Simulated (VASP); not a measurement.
# NaFeO2 (R-3m) in VASP: further runs, part 2 of 2

VASP 6.6.1. Earlier steps stand in the parts before.

### 4 Electric field gradients, PBE, collinear spin, ferromagnetic start

File INCAR:

```
  PREC = Accurate
  ENCUT = 520
  EDIFF = 1E-8
  ISMEAR = 0
  SIGMA = 0.02
  LREAL = False
  LASPH = True
  NELM = 120
  ALGO = Normal
  ISIF = 2
  LWAVE = False
  LCHARG = False
  ISPIN = 2
  MAGMOM = 3 0 0 0
  LORBIT = 11
  LMAXMIX = 4
  GGA = PE
  LEFG = True
```

File KPOINTS:

```
Automatic mesh
0
Gamma
  10 10 10
```

File POSCAR:

```
NaFeO2
1.0
    1.5090029946      0.8712232851      5.3370547170
   -1.5090029946      0.8712232851      5.3370547170
    0.0000000000     -1.7424465703      5.3370547170
Fe Na O
1 1 2
Direct
    0.5000000000      0.5000000000      0.5000000000
    0.0000000000      0.0000000000      0.0000000000
    0.2348611600      0.2348611600      0.2348611600
    0.7651388400      0.7651388400      0.7651388400
```

Potentials or basis: VASP PAW PBE potentials, release 64 (Fe, Na_pv, O).

Launch:

```sh
$ cat potpaw_PBE.64/Fe/POTCAR potpaw_PBE.64/Na_pv/POTCAR potpaw_PBE.64/O/POTCAR > POTCAR
$ mpirun -np 1 vasp_std > vasp.out
```

OUTCAR:

```text
PREC = Accurate
   ENCUT = 520
   EDIFF = 1E-8
   ISMEAR = 0
   LREAL = False
   LASPH = True
   NELM = 120
   ISIF = 2
   ISPIN = 2
   LORBIT = 11
   GGA = PE

 ion  position               nearest neighbor table
   1  0.500  0.500  0.500-   3 2.06   4 2.06   3 2.06   3 2.06   4 2.06   4 2.06
   2  0.000  0.000  0.000-   4 2.35   4 2.35   3 2.35   3 2.35   4 2.35   3 2.35
   3  0.235  0.235  0.235-   1 2.06   1 2.06   1 2.06   2 2.35   2 2.35   2 2.35
   4  0.765  0.765  0.765-   1 2.06   1 2.06   1 2.06   2 2.35   2 2.35   2 2.35

  LATTYP: Found a trigonal (rhomboedric) cell.
 ALAT       =     5.6142918612
 COS(alpha) =     0.8555158434

  Lattice vectors:

 A1 = (   1.5090029946,   0.8712232851,   5.3370547170)
 A2 = (  -1.5090029946,   0.8712232851,   5.3370547170)
 A3 = (   0.0000000000,  -1.7424465703,   5.3370547170)

Analysis of symmetry for initial positions (statically):
=====================================================================
 Subroutine PRICEL returns:
 Original cell was already a primitive cell.

 Routine SETGRP: Setting up the symmetry group for a
 trigonal (rhombohedral) supercell.

 Subroutine GETGRP returns: Found 12 space group operations
 (whereof 12 operations were pure point group operations)
 out of a pool of 12 trial point group operations.

The static configuration has the point symmetry D_3d.

Analysis of symmetry for dynamics (positions and initial velocities):
=====================================================================
 Subroutine PRICEL returns:
 Original cell was already a primitive cell.

 Routine SETGRP: Setting up the symmetry group for a
 trigonal (rhombohedral) supercell.

 Subroutine GETGRP returns: Found 12 space group operations
 (whereof 12 operations were pure point group operations)
 out of a pool of 12 trial point group operations.

The dynamic configuration has the point symmetry D_3d.

Analysis of structural, dynamic, and magnetic symmetry:
=====================================================================
 Subroutine PRICEL returns:
 Original cell was already a primitive cell.

 Routine SETGRP: Setting up the symmetry group for a
 trigonal (rhombohedral) supercell.

 Subroutine GETGRP returns: Found 12 space group operations
 (whereof 12 operations were pure point group operations)
 out of a pool of 12 trial point group operations.

The overall configuration has the point symmetry D_3d.

 Subroutine INISYM returns: Found 12 space group operations
 (whereof 12 operations are pure point group operations),
 and found     1 'primitive' translations

----------------------------------------------------------------------------------------

                                     Primitive cell

  volume of cell :      42.0991

  direct lattice vectors                    reciprocal lattice vectors
     1.509002995  0.871223285  5.337054717     0.331344604  0.191301896  0.062456420
    -1.509002995  0.871223285  5.337054717    -0.331344604  0.191301896  0.062456420
[... 134 lines left out ...]
  ---------------------------------------------------
  free energy    TOTEN  =       -24.85727907 eV

  energy without entropy =      -24.85698682  energy(sigma->0) =      -24.85713294

 E-fermi :   3.7355     XC(G=0): -10.9751

 val. band max:        3.7353811824   @ k =  -0.3000  -0.3000   0.1000
 cond. band min:       3.7385001152   @ k =   0.5000   0.0000   0.0000
 fundamental gap:      0.0031189328
 Fermi energy:         3.7355035645

 spin component 1

 k-point     1 :       0.0000    0.0000    0.0000
  band No.  band energies     occupation
      1     -18.8032      1.00000
      2     -18.6546      1.00000
      3     -18.6546      1.00000
      4     -15.3202      1.00000
      5     -13.9443      1.00000
      6      -2.9543      1.00000
[... 517 lines left out ...]
     18      12.8219      0.00000
     19      13.6225      0.00000

 [... further k-points ...]

 spin component 2

 k-point     1 :       0.0000    0.0000    0.0000
  band No.  band energies     occupation
      1     -18.7799      1.00000
      2     -18.6461      1.00000
      3     -18.6461      1.00000
      4     -14.6959      1.00000
      5     -13.3126      1.00000
      6      -1.8130      1.00000
[... 517 lines left out ...]
     18      13.8241      0.00000
     19      14.0840      0.00000

 [... further k-points ...]

------------------------ aborting loop because EDIFF is reached ----------------------------------------

  FORCE on cell =-STRESS in cart. coord.  units (eV):
  Direction    XX          YY          ZZ          XY          YZ          ZX
  --------------------------------------------------------------------------------------
  -------------------------------------------------------------------------------------
  Total        1.4155234      1.4155234      1.5053924     -0.0000000     -0.0000000      0.0000000
  in kB       53.8710126     53.8710126     57.2911878     -0.0000000     -0.0000000      0.0000000
  external PRESSURE =      55.0110710 kB  Pullay stress =       0.0000000 kB

 VOLUME and BASIS-vectors are now :
 -----------------------------------------------------------------------------
  energy-cutoff  :      520.00
  volume of cell :       42.10
      direct lattice vectors                 reciprocal lattice vectors
     1.509002995  0.871223285  5.337054717     0.331344604  0.191301896  0.062456420
    -1.509002995  0.871223285  5.337054717    -0.331344604  0.191301896  0.062456420
     0.000000000 -1.742446570  5.337054717     0.000000000 -0.382603793  0.062456420

 POSITION                                       TOTAL-FORCE (eV/Angst)
 -----------------------------------------------------------------------------------
      0.00000     -0.00000      8.00558         0.000000     -0.000000     -0.000000
      0.00000      0.00000      0.00000        -0.000000     -0.000000      0.000000
      0.00000     -0.00000      3.76040        -0.000000     -0.000000      0.207845
      0.00000     -0.00000     12.25076        -0.000000      0.000000     -0.207845
 -----------------------------------------------------------------------------------
    total drift:                                0.000000     -0.000000      0.000000

  FREE ENERGIE OF THE ION-ELECTRON SYSTEM (eV)
  ---------------------------------------------------
  free  energy   TOTEN  =       -24.8572790663 eV

  energy  without entropy=      -24.8569868152  energy(sigma->0) =      -24.85713294

 Electric field gradients (V/A^2)
---------------------------------------------------------------------
 ion       V_xx      V_yy      V_zz      V_xy      V_xz      V_yz
---------------------------------------------------------------------
   1      -4.339    -4.339     8.678     0.000    -0.000     0.000
   2       6.310     6.310   -12.620     0.000    -0.000     0.000
   3       5.823     5.823   -11.647    -0.000     0.000     0.000
   4       5.823     5.823   -11.647     0.000     0.000     0.000
---------------------------------------------------------------------

 Electric field gradients after diagonalization (V/A^2)
 (convention: |V_zz| > |V_xx| > |V_yy|)
----------------------------------------------------------------------
 ion       V_xx      V_yy      V_zz     asymmetry (V_yy - V_xx)/ V_zz
----------------------------------------------------------------------
   1      -4.339    -4.339     8.678       0.000
   2       6.310     6.310   -12.620       0.000
   3       5.823     5.823   -11.647       0.000
   4       5.823     5.823   -11.647       0.000
----------------------------------------------------------------------

           NMR quadrupolar parameters

 Cq : quadrupolar parameter    Cq=e*Q*V_zz/h
 eta: asymmetry parameters     (V_yy - V_xx)/ V_zz
 Q  : nuclear electric quadrupole moment in mb (millibarn)
----------------------------------------------------------------------
 ion       Cq(MHz)       eta       Q (mb)
----------------------------------------------------------------------
   1       0.021       0.000       1.000
   2      -0.031       0.000       1.000
   3      -0.028       0.000       1.000
   4      -0.028       0.000       1.000
----------------------------------------------------------------------

 total charge

# of ion       s       p       d       tot
------------------------------------------
    1        0.362   0.508   5.867   6.737
    2        0.067   6.009   0.000   6.076
    3        1.562   3.443   0.000   5.004
    4        1.562   3.443   0.000   5.004
--------------------------------------------------
tot          3.552  13.403   5.867  22.822

 magnetization (x)

# of ion       s       p       d       tot
------------------------------------------
    1        0.022   0.023   3.918   3.963
    2        0.006   0.005   0.000   0.010
    3        0.018   0.330   0.000   0.348
    4        0.018   0.330   0.000   0.348
--------------------------------------------------
tot          0.064   0.687   3.918   4.669
```

OSZICAR:

```text
N       E                     dE             d eps       ncg     rms          rms(c)
DAV:   1     0.269849949855E+03    0.26985E+03   -0.13931E+04  8880   0.177E+03
DAV:   2     0.824662073144E+00   -0.26903E+03   -0.25490E+03  9287   0.424E+02
[... 15 lines left out ...]
DAV:  18    -0.248572787519E+02   -0.17290E-05   -0.43014E-06 13222   0.338E-02    0.921E-03
DAV:  19    -0.248572790297E+02   -0.27786E-06   -0.10646E-06 12066   0.202E-02    0.316E-03
DAV:  20    -0.248572790428E+02   -0.13119E-07   -0.31174E-07 11790   0.737E-03    0.122E-03
DAV:  21    -0.248572790803E+02   -0.37464E-07   -0.17354E-07 11554   0.775E-03    0.158E-03
DAV:  22    -0.248572790690E+02    0.11288E-07   -0.41747E-08  8443   0.491E-03    0.256E-04
DAV:  23    -0.248572790663E+02    0.26835E-08   -0.56914E-09  4747   0.721E-04
   1 F= -.24857279E+02 E0= -.24857133E+02  d E =-.292251E-03  mag=     4.8855
```

What came out:

```
Free energy                                           : -24.8573 eV
Pressure                                              : 5.5 GPa
Largest force                                         : 0.208 eV/Å
Band gap on the k mesh                                : none (metal or under the smearing width)
Net moment                                            : 4.89 μB per cell
Site moments                                          : Fe +3.96; Na +0.01; O +0.35 μB
Valence electrons inside the program's atomic spheres : Fe 6.74; Na 6.08; O 5.00
```

Forces in eV/Å, atoms in the order of the input:
```
Fe   0.000  0.000  0.000
Na   0.000  0.000  0.000
O    0.000  0.000  0.208
O    0.000  0.000 -0.208
```

Stress tensor (GPa, compression positive):
```
5.39 0.00 0.00
0.00 5.39 0.00
0.00 0.00 5.73
```

Levels at points of the mesh, in eV from the Fermi level:
Spin up:
```csv
k point,band 13,band 14,band 15,band 16,band 17,band 18,band 19
"(0.00, 0.00, 0.00)",-2.00,-2.00,0.03,0.03,3.14,6.94,9.15
"(0.50, 0.00, 0.00)",-3.15,-2.94,-0.62,-0.07,8.41,8.53,9.44
"(0.50, 0.50, 0.00)",-3.02,-3.01,-0.40,-0.05,6.92,8.94,9.43
"(0.50, 0.50, 0.50)",-2.06,-2.06,0.09,0.09,5.21,5.41,8.98
```
Spin down:
| k point | band 8 | band 9 | band 10 | band 11 | band 12 | band 13 | band 14 | band 15 |
| --- | --- | --- | --- | --- | --- | --- | --- | --- |
| (0.00, 0.00, 0.00) | -3.79 | -1.57 | -1.35 | -1.35 | 0.10 | 0.10 | 0.74 | 2.59 |
| (0.50, 0.00, 0.00) | -3.51 | -3.50 | -2.71 | -2.52 | 0.00 | 0.72 | 0.91 | 2.25 |
| (0.50, 0.50, 0.00) | -3.51 | -3.23 | -2.53 | -2.40 | -0.13 | 0.72 | 0.90 | 2.40 |
| (0.50, 0.50, 0.50) | -3.76 | -2.87 | -1.42 | -1.42 | 0.10 | 0.10 | 0.80 | 2.63 |

Electric field gradients, principal values (V/Å²):
| atom | Vxx | Vyy | Vzz |
| --- | --- | --- | --- |
| 1 Fe | -4.339 | -4.339 | 8.678 |
| 2 Na | 6.310 | 6.310 | -12.620 |
| 3 O | 5.823 | 5.823 | -11.647 |
| 4 O | 5.823 | 5.823 | -11.647 |

Caveat: a cell with one magnetic atom can't hold antiferromagnetic order, which such compounds often take; semilocal functionals often make such compounds metallic where correlation or magnetic order opens a gap, which also shifts bond lengths. With open d or f shells a metallic result of PBE can be an artefact of self-interaction; +U or a hybrid may open a gap.

### 5 Overview

| task | k mesh for the DOS | occupations for the DOS | gap on the mesh (eV) | pressure (GPa) | moment (μB) | largest force (eV/Å) |
| --- | --- | --- | --- | --- | --- | --- |
| optical spectrum | - | - | none | 5.5 | 4.89 | 0.21 |
| density of states | 15 × 15 × 15 | tetrahedron | - | - | 4.89 | - |
| electric field gradients | - | - | none | 5.5 | 4.89 | 0.21 |

Alike in all rows: level PBE; potentials or basis VASP PAW PBE potentials, release 64 (Fe, Na_pv, O); spin collinear, ferromagnetic start; cell as given; k mesh 10 × 10 × 10; cutoff (eV) 520; smearing gaussian 0.02 eV.

Caveats: a cell with one magnetic atom can't hold antiferromagnetic order, which such compounds often take; semilocal functionals often make such compounds metallic where correlation or magnetic order opens a gap, which also shifts bond lengths; spectra need much finer meshes, so this one isn't converged (some runs); independent-particle spectra lack excitons (some runs); the intraband (Drude) part of a metal's response may be missing (some runs); tetrahedron occupations give inexact forces and stress in metals (some runs).

Absolute energies hang on the potentials; compare differences alone.
